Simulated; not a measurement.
# Molecular dynamics of Li₃Sb

Level of theory: DFT, PBE, scalar-relativistic, no spin polarisation; plane waves to 420 eV with PAW datasets, Γ-centred 4×4×4 mesh, 0.05 eV Gaussian smearing. The datasets are the program's generated set soft_2.

The chain of runs began from a cell as deposited in COD, expanded in volume.

A 2×1×1 supercell of the relaxed crystal (8 atoms) starts from its ideal positions with Maxwell–Boltzmann velocities for 300 K; NVT with a Langevin thermostat, time step 1.5 fs.

```xyz
8
Lattice="0.000 6.550 6.550 3.275 0.000 3.275 3.275 3.275 0.000" Properties=species:S:1:pos:R:3 pbc="T T T"
Li    3.275    3.275    3.275
Li    1.638    1.638    1.638
Li    4.913    4.913    4.913
Sb    0.000    0.000    0.000
Li    3.275    6.550    6.550
Li    1.638    4.913    4.913
Li    4.913    8.188    8.188
Sb    0.000    3.275    3.275
```

Question: How do temperature, potential energy and pressure develop over the first steps?

Answer: Kinetic energy flows into the lattice: the temperature goes from 262 K to a minimum of 133 K at 25.5 fs and stands at 174 K after 30 fs, with the potential energy 23 meV/atom over the start. Starting from the bottom of their wells, the modes swing together and trade kinetic for potential energy, and the thermostat adds or takes energy besides: kinetic plus potential energy has changed by 12 meV/atom at the last step. On so few atoms its random kicks make the temperature jump from step to step. The run is far too short for thermal averages. The temperature counts 3N degrees of freedom, and the pressure holds the kinetic part.

```tsv
t (fs)	T (K)	E_pot − E_pot(0) (meV/atom)	P (GPa)	rms shift (Å)
0.0	262	0.0	0.22	0.000
3.0	334	0.7	0.29	0.029
6.0	319	2.7	0.33	0.059
9.0	286	5.9	0.38	0.088
12.0	236	9.4	0.43	0.115
15.0	179	12.7	0.47	0.137
18.0	205	15.8	0.59	0.158
21.0	195	18.5	0.67	0.178
24.0	141	20.7	0.71	0.194
27.0	164	22.0	0.79	0.206
30.0	174	23.1	0.86	0.217
```

Question: At t = 28.5 fs the atoms stand as follows. Give the forces (eV/Å).
```xyz
8
Lattice="0.000 6.550 6.550 3.275 0.000 3.275 3.275 3.275 0.000" Properties=species:S:1:pos:R:3 pbc="T T T"
Li    3.285    3.392    3.297
Li    1.597    1.752    1.624
Li    4.827    5.152    5.071
Sb    0.031   -0.021    0.009
Li    3.475    6.784    6.829
Li    1.748    4.954    4.995
Li    5.105    8.273    8.215
Sb   -0.009    3.253    3.236
```

Answer: 
```
atom     Fx     Fy     Fz
 Li1   0.06  -0.06  -0.09
 Li2   0.12  -0.22   0.00
 Li3  -0.02  -0.48  -0.36
 Sb4   0.12   0.42   0.16
 Li5  -0.19  -0.01  -0.05
 Li6  -0.13   0.08  -0.05
 Li7  -0.21  -0.08   0.06
 Sb8   0.26   0.34   0.33
```

No spin–orbit coupling, a notable omission for heavy elements. The k-mesh is coarse, so small energy differences aren't converged.

Time and hardware: the run behind this (8 atoms in its input) took 65 s of wall time on 8 threads (processor not recorded). Launch command: `dft run input.yaml --threads 8 --pin off --max-ram 12288MiB --backend cpu --events-out ev --progress --plain --runs-dir out`. The program was a development build.
